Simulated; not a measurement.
**LaC2: stress in a strained cell**

LaC2 is deformed so: equal xx and yy strain of -1 %. What stress and forces result, by LAPW, PAW and all-electron datasets made for the crystal?

Computed with an electronic-structure code (DFT PBEsol, scalar-relativistic, unless a step's input says otherwise).

## 1. Starting point

It takes space group I4/mmm (No. 139, tetragonal). Conventional cell: a = 3.934 Å, b = 3.934 Å, c = 6.572 Å, α = 90.00°, β = 90.00°, γ = 90.00°. Around La (site symmetry 4/mmm) lie 10 C at 2.65 to 2.85 Å. C (site symmetry 4mm) is surrounded by 1 C at 1.27 Å.

Structure file:

```xyz
3
Lattice="-1.9670 1.9670 3.2860 1.9670 -1.9670 3.2860 1.9670 1.9670 -3.2860" Properties=species:S:1:pos:R:3 pbc="T T T"
La    0.0000    0.0000    0.0000
C     0.0000    0.0000    2.6485
C     0.0000    0.0000    3.9235
```

Atoms are numbered in the order of the input: La1, C2, C3.

## 2. The deformed structure

Space group I4/mmm before, I4/mmm after.

## 3. All-electron LAPW

File input.yaml:

```yaml
crystal:
  lattice:
    - [-1.94733, 1.94733, 3.286]
    - [1.94733, -1.94733, 3.286]
    - [1.94733, 1.94733, -3.286]
  atoms:
    - { symbol: La, position: [0.0, 0.0, 0.0] }
    - { symbol: C, position: [0.403, 0.403, 0.0] }
    - { symbol: C, position: [0.597, 0.597, 0.0] }
kpoints:
  mp_grid: { grid: [15, 15, 15] }
  band_path:
    path:
      - [0.0, 0.0, 0.0]
      - [0.0, 0.0, 0.5]
      - [0.25, 0.25, 0.25]
      - [0.0, 0.5, 0.0]
      - [0.0, 0.0, 0.0]
      - [0.5, 0.5, -0.5]
      - [0.337797874, 0.662202126, -0.337797874]
      - [-0.337797874, 0.337797874, 0.337797874]
      - [0.0, 0.0, 0.0]
    npoints: 5
scf:
  occupations: { method: fermi_dirac, width: 0.05 }
hamiltonian:
  xc: pbesol
  pseudopotentials: { kind: all_electron, lapw: { basis_error: 0.0005 } }
output:
  forces: true
  stress: true
  eigenvalues: true
```

On the command line:

```
$ dft run input.yaml --threads 1 --pin off --max-ram 4096MiB --backend cpu --events-out ev --progress --plain --runs-dir out
```

The log of the run:

```text
LAPW: plane waves up to 13.690 Å⁻¹, error target 5.0e-4 eV per atom; small_component_spin mean_spin; C in spheres of 0.637 Å, 6 of its electrons in bands, Dirac shells []; La in spheres of 0.929 Å, 39 of its electrons in bands, Dirac shells []
Engine: dft
Pseudopotentials: kind: all_electron
Pseudopotential: La, LAPW, valence charge 39, Koelling and Harmon's equation, gaussian nucleus
Pseudopotential: C, LAPW, valence charge 6, Koelling and Harmon's equation, gaussian nucleus
Functional definition: PBEsol
  exchange = pbesol_x
  correlation = pbesol_c
Crystal: 3 atoms, lattice volume = 49.843 Å³
Basis set: ecut = 714.0132957822166 eV, 2159 PW (Γ), FFT grids on a1+a3, a2+a3, a3, exchange–correlation at level 2
Bands: 31, of which v1, the nominal top of the filled ones, is band 26 counted from 1 (25 counted from 0)
Symmetry: 16 space group operations
Space group: I4/mmm (ITA 139), of the structure as read, at distance tolerance 3.7e-5 Å
k-points: 288 of 3375
Non-local potential: La, projectors of the file, none
Non-local potential: C, projectors of the file, none
Initial density: superposition of atomic densities (chi_scale 0.1, normalization cell, long waves kept (reshape's long-wave potential 0.00 eV rms))
Initial wavefunctions: plane waves of lowest kinetic energy (no species holds an atomic orbital)
Functional: x = pbesol(κ = 0.804, μ = 0.12345679012345678), c = pbesol(β = 0.046)
iter 1 solved again at ethr=1.57e-2 eV; its pass at ethr=1.00e-1 eV (dr2=7.99e0 eV) is discarded
SCF iter   1: F=—  HF=-233087.723164 eV  |F-HF|=—  |Δ(HF+E_count)|=         —  Δρ=1.04e-1  dr2=8.05e0  ethr=1.57e-2  ⟨swp⟩=2.1  Hψ=57115  notcnv=0
preconditioner: auto → Kerker (q_TF=auto, 2.739 Å⁻¹)  [metal: Δε(μ)=0.022 eV  Ē_g=12.760 eV  σ=0.050 eV  W_gap=0.11  n_scr=14 (ndim 8)  ℏωp=21.7 eV  f_vac=0.000  D(μ)=0.89/eV (n_scr^D=0)]
SCF iter   2: F=—  HF=-233085.675615 eV  |F-HF|=—  |Δ(HF+E_count)|=    2.05e0  Δρ=5.29e-2  dr2=2.12e0  ethr=1.57e-2  ⟨swp⟩=3.0  Hψ=26716  notcnv=0
iter 3 solved again at ethr=1.63e-4 eV; its pass at ethr=4.16e-3 eV (dr2=8.30e-2 eV) is discarded
SCF iter   3: F=—  HF=-233085.028407 eV  |F-HF|=—  |Δ(HF+E_count)|=   6.47e-1  Δρ=1.28e-2  dr2=8.31e-2  ethr=1.63e-4  ⟨swp⟩=2.1  Hψ=47672  notcnv=0  defer=5
SCF iter   4: F=—  HF=-233085.015341 eV  |F-HF|=—  |Δ(HF+E_count)|=         —  Δρ=3.28e-3  dr2=6.71e-3  ethr=1.63e-4  ⟨swp⟩=3.0  Hψ=26930  notcnv=0  defer=1
the basis was enlarged: its passes take 260.6 KiB over the memory plan, 1 of 1 planned eigensolver slots
SCF iter   5: F=—  HF=-233085.015522 eV  |F-HF|=—  |Δ(HF+E_count)|=   1.81e-4  Δρ=1.08e-3  dr2=6.18e-4  ethr=1.32e-5  ⟨swp⟩=3.0  Hψ=27672  notcnv=0
SCF iter   6: F=—  HF=-233085.015336 eV  |F-HF|=—  |Δ(HF+E_count)|=   1.87e-4  Δρ=4.91e-4  dr2=1.92e-4  ethr=1.21e-6  ⟨swp⟩=3.1  Hψ=27054  notcnv=0
SCF iter   7: F=—  HF=-233085.015306 eV  |F-HF|=—  |Δ(HF+E_count)|=   3.01e-5  Δρ=1.56e-4  dr2=1.46e-5  ethr=3.76e-7  ⟨swp⟩=3.0  Hψ=26466  notcnv=0
SCF iter   8: F=—  HF=-233085.015308 eV  |F-HF|=—  |Δ(HF+E_count)|=   2.60e-6  Δρ=4.10e-5  dr2=8.43e-7  ethr=2.86e-8  ⟨swp⟩=3.0  Hψ=26159  notcnv=0
SCF iter   9: F=-233085.015308 eV  HF=-233085.015308 eV  |F-HF|=3.84e-9  |Δ(HF+E_count)|=   1.49e-8  Δρ=6.82e-6  dr2=1.86e-8  ethr=1.65e-9  ⟨swp⟩=3.0  Hψ=27057  notcnv=0
SCF 1 converged in 9 iterations: F = -233085.015308 eV  dr2 = 1.86e-8
the search or the solves at the SCF's close seem to have found levels that the self-consistency loop had missed (the run counts 1). By its estimate they hold under 1e-12 electrons; where the run keeps them, the occupations were computed again with them
NSCF: frozen V_eff on 41 k-points
SCF converged after 9 iterations
Free energy (F): -233085.015308 eV
Harris-Foulkes:  -233085.015308 eV  (|F-HF|=3.84e-9)
Internal energy: -233085.006770 eV  (E = F + TS)
E sigma→0 (E₀):  -233085.011039 eV
Entropy (-TS):   -0.008538 eV (-2.846 meV/atom)
Fermi energy:    12.870137 eV
--- Per-component energies (eV) ---
  E_band       = -11394.137062
  E_kinetic    = 248772.297343
  E_xc         = -5744.576141
  E_electrostatic = -476112.727972  (all electrons and nuclei)
  E_smearing   = -0.008538  (= −TS)
  E_closure    = 0.000000  (closes the sum)
  E_atoms      = -233060.027384  (free atoms, spherical and without spin; not in F)
  Σ components = -233085.015308   (vs F -233085.015308, Δ=0.00e0)
  Basis errors (estimates in eV, not in F): energy 3.1e-4 per atom: plane waves 2.9e-4 (1.9e-4 summed), levels above the bands 1.9e-23, relativity 7.7e-8, radial functions 2.1e-5, core shells 5.6e-7; eigenvalues (radial functions only) 1.6e-6; not estimated: angular momenta, meshes, grids; target (lapw.basis_error) 5.0e-4; muffin-tin radii C 0.637 Å, La 0.929 Å
--- Forces (eV/Å), atoms counted from 1 ---
  atom   1  La    -0.00000000    -0.00000000     0.00000000
  atom   2  C     -0.00000000    -0.00000000    -1.28555000
  atom   3  C      0.00000000    -0.00000000     1.28555000
  max |Σ_I F_I| component: 8.67e-18 eV/Å
--- Stress (GPa, compression-positive) ---
       -0.332393       0.000000       0.000000
        0.000000      -0.332393      -0.000000
        0.000000      -0.000000       2.265586
  P = ⅓ Tr σ = 0.5336 GPa (5.336 kbar)
--- Band table (eV; the first three rows and the last of 288) ---
  k-point 0: bands = ["-800.4502", "-800.4432", "-800.4225", "-800.4225", "-800.4060", "-250.9565", "-250.9241", "-245.8135", "-179.5235", "-179.5235", "-179.4571", "-83.6889", "-83.6797", "-83.6376", "-83.6376", "-83.6150", "-19.5108", "-3.0214", "-3.0214", "-2.8822", "-1.9882", "7.9960", "8.0170", "9.6112", "9.6112", "12.8220", "12.8220", "13.3358", "14.8117", "15.4587", "15.5333"]
  k-point 1: bands = ["-800.4502", "-800.4432", "-800.4225", "-800.4225", "-800.4060", "-250.9565", "-250.9241", "-245.8135", "-179.5235", "-179.5235", "-179.4571", "-83.6889", "-83.6797", "-83.6376", "-83.6376", "-83.6150", "-19.5048", "-3.2345", "-3.0450", "-2.8915", "-1.7451", "7.9530", "8.0283", "9.3552", "9.5887", "12.6471", "13.0163", "13.5126", "14.9053", "15.4751", "15.4768"]
  k-point 2: bands = ["-800.4502", "-800.4432", "-800.4225", "-800.4225", "-800.4060", "-250.9565", "-250.9241", "-245.8135", "-179.5235", "-179.5235", "-179.4571", "-83.6889", "-83.6797", "-83.6376", "-83.6376", "-83.6150", "-19.4879", "-3.5813", "-3.1111", "-2.9182", "-1.3419", "7.8581", "8.0135", "8.9119", "9.5480", "12.2405", "13.5328", "13.9725", "15.0890", "15.3825", "15.5236"]
  k-point 287: bands = ["-800.4502", "-800.4432", "-800.4225", "-800.4225", "-800.4060", "-250.9565", "-250.9241", "-245.8135", "-179.5235", "-179.5235", "-179.4571", "-83.6889", "-83.6797", "-83.6376", "-83.6376", "-83.6150", "-19.4427", "-3.6471", "-3.2968", "-3.1807", "-1.8007", "7.5113", "9.3427", "9.3869", "10.2233", "12.2075", "15.2134", "15.2373", "15.2850", "15.2905", "15.3095"]
```

Wall time 5.8 min (1 thread of Intel Xeon Platinum 8488C (Sapphire Rapids), shared host); peak memory 2.8 GiB.

Result: pressure 0.53 GPa; no gap; largest force 1.286 eV/Å.

## 4. PAW on the default files

File input.yaml:

```yaml
crystal:
  lattice:
    - [-1.94733, 1.94733, 3.286]
    - [1.94733, -1.94733, 3.286]
    - [1.94733, 1.94733, -3.286]
  atoms:
    - { symbol: La, position: [0.0, 0.0, 0.0] }
    - { symbol: C, position: [0.403, 0.403, 0.0] }
    - { symbol: C, position: [0.597, 0.597, 0.0] }
kpoints:
  mp_grid: { grid: [15, 15, 15] }
scf:
  occupations: { method: fermi_dirac, width: 0.05 }
hamiltonian:
  xc: pbesol
  pseudopotentials: { kind: paw }
output:
  forces: true
  stress: true
  eigenvalues: true
  efg: { contact_densities: true }
  write_density: true
  write_potential: true
  elf: true
  volumetric_format: npy
```

On the command line:

```
$ dft run input.yaml --threads 1 --pin off --max-ram 4096MiB --backend cpu --events-out ev --progress --plain --runs-dir out
```

The log of the run:

```text
La: output.efg is read without spin–orbit coupling, which moves field gradients at and beside such atoms by some per cent and up to a factor of two; PAW files take it under magnetization.noncollinear and magnetization.spin_orbit
[... 1 set-up line as earlier in the session ...]
Pseudopotentials: kind: paw
Pseudopotential: La, paw, valence charge 11, recommended cutoff 420 eV (normal)
Pseudopotential: C, paw, valence charge 4, recommended cutoff 420 eV (normal)
[... 3 set-up lines as earlier in the session ...]
Crystal: 3 atoms, lattice volume = 49.843 Å³
Basis set: ecut = 420 eV, 991 PW (Γ), exchange–correlation on 60×60×60 points (8 copies of the dense FFT grid, shifted against one another)
Bands: 14, of which v1, the nominal top of the filled ones, is band 10 counted from 1 (9 counted from 0)
[... 2 set-up lines as earlier in the session ...]
k-points: 288 of 3375
Non-local potential: La, projectors of the file, l = 0: 3, l = 1: 2, l = 2: 2, l = 3: 3
Non-local potential: C, projectors of the file, l = 0: 2, l = 1: 2, l = 2: 1
PAW form: soft (Blöchl's): semilocal exchange-correlation on the pseudo side does not see the compensation charge
PAW frozen core: La, regenerated for the run's functional, and the local potential with it (the file was generated under x = pbe(κ = 0.804, μ = 0.2195149727645171), c = pbe(β = 0.06672455060314922))
PAW frozen core: C, regenerated for the run's functional, and the local potential with it (the file was generated under x = pbe(κ = 0.804, μ = 0.2195149727645171), c = pbe(β = 0.06672455060314922))
PAW one-centre angular grid: La, 590 points (default); XC on 64 Gauss nodes
PAW one-centre angular grid: C, 110 points (default); XC on 64 Gauss nodes
Initial density: superposition of atomic densities (neutral atoms: chi_scale 0, normalization atom), corrected by the library's trained network
Initial wavefunctions: pseudopotential atomic-orbital guess
[... 1 set-up line as earlier in the session ...]
SCF iter   1: F=—  HF=-6655.028216 eV  |F-HF|=—  |Δ(HF+E_count)|=         —  Δρ=5.56e-3  dr2=1.90e-2  ethr=1.77e-3  ⟨swp⟩=4.3  Hψ=19111  notcnv=0
preconditioner: auto → Kerker (q_TF=auto, 2.323 Å⁻¹)  [metal: Δε(μ)=0.037 eV  Ē_g=11.321 eV  σ=0.050 eV  W_gap=0.18  n_scr=14 (ndim 8)  ℏωp=21.7 eV  f_vac=0.000  D(μ)=1.05/eV (n_scr^D=10)]
SCF iter   2: F=—  HF=-6655.024235 eV  |F-HF|=—  |Δ(HF+E_count)|=   3.98e-3  Δρ=2.35e-3  dr2=3.38e-3  ethr=1.00e-4  ⟨swp⟩=2.5  Hψ=8249  notcnv=0
SCF iter   3: F=—  HF=-6655.023916 eV  |F-HF|=—  |Δ(HF+E_count)|=   3.19e-4  Δρ=6.32e-4  dr2=2.49e-4  ethr=1.78e-5  ⟨swp⟩=2.0  Hψ=6697  notcnv=0
SCF iter   4: F=—  HF=-6655.023925 eV  |F-HF|=—  |Δ(HF+E_count)|=   9.64e-6  Δρ=1.43e-4  dr2=1.05e-5  ethr=1.31e-6  ⟨swp⟩=2.5  Hψ=6599  notcnv=0
SCF iter   5: F=—  HF=-6655.023928 eV  |F-HF|=—  |Δ(HF+E_count)|=   2.23e-6  Δρ=3.44e-5  dr2=4.95e-7  ethr=5.53e-8  ⟨swp⟩=2.5  Hψ=6046  notcnv=0
SCF iter   6: F=-6655.023928 eV  HF=-6655.023928 eV  |F-HF|=3.64e-9  |Δ(HF+E_count)|=   2.77e-7  Δρ=6.63e-6  dr2=1.71e-8  ethr=5.26e-10  ⟨swp⟩=9.5  Hψ=29713  notcnv=0
SCF 1 converged in 6 iterations: F = -6655.023928 eV  dr2 = 1.71e-8
SCF converged after 6 iterations
Free energy (F): -6655.023928 eV
Harris-Foulkes:  -6655.023928 eV  (|F-HF|=3.64e-9)
Internal energy: -6655.015377 eV  (E = F + TS)
E sigma→0 (E₀):  -6655.019652 eV
Entropy (-TS):   -0.008551 eV (-2.850 meV/atom)
Fermi energy:    10.550019 eV
--- Per-component energies (eV) ---
  E_band       = -25.027990
  E_kinetic    = 366.065265
  E_local      = -505.109477  (includes V_loc(G=0)·N_el)
  E_nonlocal   = 153.622343
  E_hartree    = 151.520061
  E_xc         = -232.619187
  E_vxc        = -264.300432  (∫ρ·V_xc dr)
  E_paw        = -5519.209044  (= ΣΔE_a)
  E_vpaw       = -78.343889  (= ΣTr[D̂ρ^β])
  E_aug_tail   = 0.000013  (compensation charges beyond the density's cutoff)
  E_ewald      = -1069.497062
  E_core_change = 0.211710  (= ΣΔE_core)
  E_smearing   = -0.008551  (= −TS)
  E_closure    = 0.000000  (closes the sum)
  Σ components = -6655.023928   (vs F -6655.023928, Δ=0.00e0)
--- Forces (eV/Å), atoms counted from 1 ---
  atom   1  La     0.00000000    -0.00000000    -0.00000000
  atom   2  C      0.00000000    -0.00000000    -1.29988732
  atom   3  C     -0.00000000    -0.00000000     1.29988732
  max |Σ_I F_I| component: 9.71e-17 eV/Å
--- Stress (GPa, compression-positive) ---
       -0.370678       0.000000       0.000000
        0.000000      -0.370678      -0.000000
        0.000000      -0.000000       2.287678
  P = ⅓ Tr σ = 0.5154 GPa (5.154 kbar)
--- PAW observables at the nuclei: V_zz in 10²¹ V/m², potentials from the cell's mean, atoms counted from 1 ---
  atom   1  La V_zz =   -14.793744   η = 0.0000   by run symmetry: allowed
            electrostatic potential = -9875.680625 V   contact ρ = 2244017.393849 e/Å³
  atom   2  C  V_zz =    -6.044135   η = 0.0000   by run symmetry: allowed
            electrostatic potential = -419.419508 V   contact ρ = 863.322540 e/Å³
  atom   3  C  V_zz =    -6.044135   η = 0.0000   by run symmetry: allowed
            electrostatic potential = -419.419508 V   contact ρ = 863.322540 e/Å³
--- Band table (eV; the first three rows and the last of 288) ---
  k-point 0: bands = ["-21.8343", "-5.3443", "-5.3443", "-5.2014", "-4.3063", "5.6773", "5.6968", "7.2899", "7.2899", "10.5032", "10.5032", "11.0162", "12.4785", "13.1223"]
  k-point 1: bands = ["-21.8283", "-5.5566", "-5.3678", "-5.2108", "-4.0639", "5.6343", "5.7080", "7.0344", "7.2675", "10.3281", "10.6974", "11.1925", "12.5720", "13.1389"]
  k-point 2: bands = ["-21.8114", "-5.9030", "-5.4339", "-5.2375", "-3.6611", "5.5394", "5.6932", "6.5912", "7.2270", "9.9213", "11.2130", "11.6504", "12.7550", "13.0466"]
  k-point 287: bands = ["-21.7662", "-5.9665", "-5.6193", "-5.5035", "-4.1192", "5.1924", "7.0215", "7.0657", "7.9035", "9.8878", "12.8822", "12.9021", "12.9521", "12.9575"]
```

It took 12 s on 1 thread of Intel Xeon Platinum 8488C (Sapphire Rapids), shared host; peak memory 0.58 GiB.

Read from it: pressure 0.52 GPa; no gap; largest force 1.300 eV/Å; Vzz La1 -14.79 (η = 0.00), C2 -6.04 (η = 0.00) (10²¹ V/m²).

The fields are shown in the conventional cell of this run's space group, carried over from its grid by interpolation.

Density in a lattice plane of the grid's cell (edges 3.89 and 6.57 Å, at 0.000 of the third edge), which holds La and C.

Ten even steps from ' ' (0.04 e/Å³) to '@' (2.65 e/Å³):
```
++****--..          ..--****
++++==::              ::==++
--::..                  ..::
..                          
....                      ..
----..                  ..--
##++--..              ..--++
**++--..              ..--++
@@##==..              ..==##
@@##--..              ..--##
@@##==..              ..==##
**++--..              ..--++
##++--..              ..--++
----..                  ..--
....                      ..
..                          
--::..                  ..::
++++==::              ::==++
++****--..          ..--****
++++**==..          ..==**++
```
Columns run along the first of these edges and rows up along the second, over one cell in 14 and 20 even steps from the bottom left corner. Atoms in the plane (fractional): La at (0.00, 0.00), C at (0.00, 0.40), C at (0.00, 0.60).

ELF in the same plane.

Ten even steps from '0' (0.02) to '9' (0.92):
```
24896100016984
88873000003798
77530000000357
22100000000012
76542100012456
99985210125899
78886310136888
02676300036762
56775200025776
99874200024789
56775200025776
02676300036762
78886310136888
99985210125899
76542100012456
22100000000012
77530000000357
88973000003788
24896100016984
01796100016971
```
Columns run along the first of these edges and rows up along the second, over one cell in 14 and 20 even steps from the bottom left corner. Atoms in the plane (fractional): La at (0.00, 0.00), C at (0.00, 0.40), C at (0.00, 0.60).

Both are smooth fields of the valence electrons: close to the nuclei they are not physical.

Outside the cores ELF peaks at 0.93 in the shell around C, 0.7 Å from C; 0.89 on the C–C line, 0.6 Å from C.

[end of part 1 of 2]
